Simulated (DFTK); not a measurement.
# SnS (Cmcm) in DFTK: reference runs

How does SnS come out in PBE? The cell is run as given.

Everything below comes from runs of DFTK 0.8.2. Logs are shortened: lines on timing, memory, paths and dates and some standing lists are left out, and cuts for length are marked.

### 1 The crystal as given

The structure is orthorhombic, space group Cmcm (No. 63). Conventional cell: a = 4.148 Å, b = 11.480 Å, c = 4.177 Å, α = 90.00°, β = 90.00°, γ = 90.00°. Sn (site symmetry m2m) has 5 S at 2.63 to 2.96 Å as nearest neighbours. S (site symmetry m2m) has 5 Sn at 2.63 to 2.96 Å as nearest neighbours.

Measurements of this composition are mostly on another form, of space group No. 62.

### 2 Single point, PBE

Contents of run.jl:

```julia
using DFTK
using PseudoPotentialData
using Unitful, UnitfulAtomic
using LinearAlgebra, Printf
include("save.jl")
disable_threading()

# lattice vectors are the columns
lattice = austrip(1u"Å") * [         2.074          2.074            0.0;
                    -5.74           5.74            0.0;
                      0.0            0.0          4.177]
symbols   = [:Sn, :Sn, :S, :S]
positions = [[0.12, 0.88, 0.75],
             [0.88, 0.12, 0.25],
             [0.349, 0.651, 0.75],
             [0.651, 0.349, 0.25]]
pseudopotentials = PseudoFamily("dojo.nc.sr.pbe.v0_4_1.standard.upf")
elements = Dict(s => ElementPsp(s, pseudopotentials) for s in unique(symbols))
atoms    = [elements[s] for s in symbols]

build_model(lattice, positions; symmetries=true) =
    model_DFT(lattice, atoms, positions;
              functionals=PBE(),
              temperature=austrip(0.05u"eV"),
              smearing=Smearing.FermiDirac(),
              symmetries)
Ecut  = 36.0  # hartree
kgrid = [7, 7, 7]
tol   = 1e-6
to_GPa = ustrip(uconvert(u"GPa", 1u"hartree/bohr^3"))

model = build_model(lattice, positions)
basis = PlaneWaveBasis(model; Ecut, kgrid)
display(basis)
scfres = self_consistent_field(basis;
                               tol,
                               nbandsalg=AdaptiveBands(model; n_bands_converge=25))
display(scfres.energies)
@printf "Fermi level: %.6f eV\n" ustrip(auconvert(u"eV", something(scfres.εF, NaN)))
forces = compute_forces_cart(scfres)
println("Forces (eV/Å)")
for (s, f) in zip(symbols, forces)
    @printf "%-3s %12.6f %12.6f %12.6f\n" s ustrip.(auconvert.(u"eV/Å", f))...
end
stress = compute_stresses_cart(scfres)
println("Stress (GPa)")
display(round.(stress * to_GPa; digits=4))
println("Levels at the first k-point (eV): ", round.(ustrip.(auconvert.(u"eV", scfres.eigenvalues[1][1:scfres.n_bands_converge])); digits=4))
save_scf!(scfres; forces, stress)
```

Potentials or basis: dojo.nc.sr.pbe.v0_4_1.standard.upf (PBE).

Launch:

```sh
$ julia --threads=1 run.jl  # save.jl only writes the numbers to a file and isn't shown; printed stress counts tension as positive; times include loading and compiling
```

The program printed:

```text
PlaneWaveBasis discretization:

    Ecut                 : 36.0 Ha
    fft_size             : (72, 72, 48), 248832 total points
    kgrid                : MonkhorstPack([7, 7, 7])
    num.   red. kpoints  : 343
    num. irred. kpoints  : 64

    Discretized Model(gga_x_pbe+gga_c_pbe, 3D):
        lattice (in Bohr)    : [3.91929   , 3.91929   , 0         ]
                               [-10.847   , 10.847    , 0         ]
                               [0         , 0         , 7.89339   ]
        unit cell volume     : 671.14 Bohr³

        atoms                : Sn₂S₂
        pseudopot. family    : PseudoFamily("dojo.nc.sr.pbe.v0_4_1.standard.upf")

        num. electrons       : 40
        spin polarization    : none
        temperature          : 0.0018375 Ha
        smearing             : DFTK.Smearing.FermiDirac()

        terms                : Kinetic()
                               AtomicLocal()
                               AtomicNonlocal()
                               Ewald(nothing)
                               PspCorrection()
                               Hartree()
                               Xc(gga_x_pbe, gga_c_pbe)
                               Entropy()
n     Energy            log10(ΔE)   log10(Δρ)   Diag   Δtime
---   ---------------   ---------   ---------   ----   ------
  1   -179.6893834269                   -0.84    5.0    80.8s
  2   -179.7443742008       -1.26       -1.36    1.5    33.0s
  3   -179.7504278517       -2.22       -1.78    3.2    44.7s
  4   -179.7504943694       -4.18       -2.28    1.0    32.4s
  5   -179.7505147664       -4.69       -2.71    2.2    31.6s
  6   -179.7505166958       -5.71       -3.09    2.2    45.4s
  7   -179.7505176604       -6.02       -3.52    1.7    37.4s
  8   -179.7505178187       -6.80       -4.00    2.1    41.2s
  9   -179.7505178239       -8.28       -4.70    1.6    28.8s
 10   -179.7505178245       -9.24       -5.16    3.0    41.6s
 11   -179.7505178246      -10.14       -5.54    2.0    43.1s
 12   -179.7505178246      -10.89       -6.10    1.9    43.3s
Energy breakdown (in Ha):
    Kinetic             101.6772020
    AtomicLocal         -122.1841780
    AtomicNonlocal      -41.7927344
    Ewald               -112.4368143
    PspCorrection       4.9669899
    Hartree             40.3979810
    Xc                  -50.3789638
    Entropy             -0.0000002

    total               -179.750517824613
Fermi level: 5.027451 eV
Forces (eV/Å)
Sn     -0.000000    -0.396241     0.000000
Sn     -0.000000     0.396241     0.000000
S      -0.000000     0.004447     0.000000
S       0.000000    -0.004447    -0.000000
Stress (GPa)
3×3 StaticArraysCore.SMatrix{3, 3, Float64, 9} with indices SOneTo(3)×SOneTo(3):
 1.8243  0.0     0.0
 0.0     0.1182  0.0
 0.0     0.0     1.8346
Levels at the first k-point (eV): [-16.6891, -16.689, -16.6752, -16.6628, -16.6574, -16.6552, -16.6335, -16.6311, -16.6262, -16.59, -8.7751, -7.0952, -1.2136, -0.9513, 0.1897, 1.1855, 1.6168, 2.4557, 2.931, 4.094, 8.4902, 8.5337, 8.6982, 9.0099, 9.7688]
```

Wall time 14 min (1 thread of Intel Xeon Platinum 8375C at 2.90GHz (Ice Lake), shared host); peak memory 4.3 GiB.

What came out:

- Free energy: -4891.2608 eV
- Pressure: -1.3 GPa
- Largest force: 0.396 eV/Å
- Band gap on the k mesh: 0.84 eV, indirect (least direct gap 0.97 eV)

Forces on the atoms (eV/Å):
```
Sn   0.000 -0.396  0.000
Sn   0.000  0.396  0.000
S    0.000  0.004  0.000
S    0.000 -0.004  0.000
```

Stress tensor (GPa, compression positive):
```
-1.82  0.00  0.00
 0.00 -0.12  0.00
 0.00  0.00 -1.83
```

Levels at points of the mesh, in eV from the valence-band top:
```csv
k point,band 18,band 19,band 20,band 21,band 22,band 23
"(0.00, 0.00, 0.00)",-2.17,-1.69,-0.53,3.86,3.91,4.07
```

Caveat: spin-orbit coupling is left out, which moves the levels of the heavy elements; an odd mesh through Γ misses points on the zone boundary, where band edges often lie; the cell was measured hot, at 905 K.
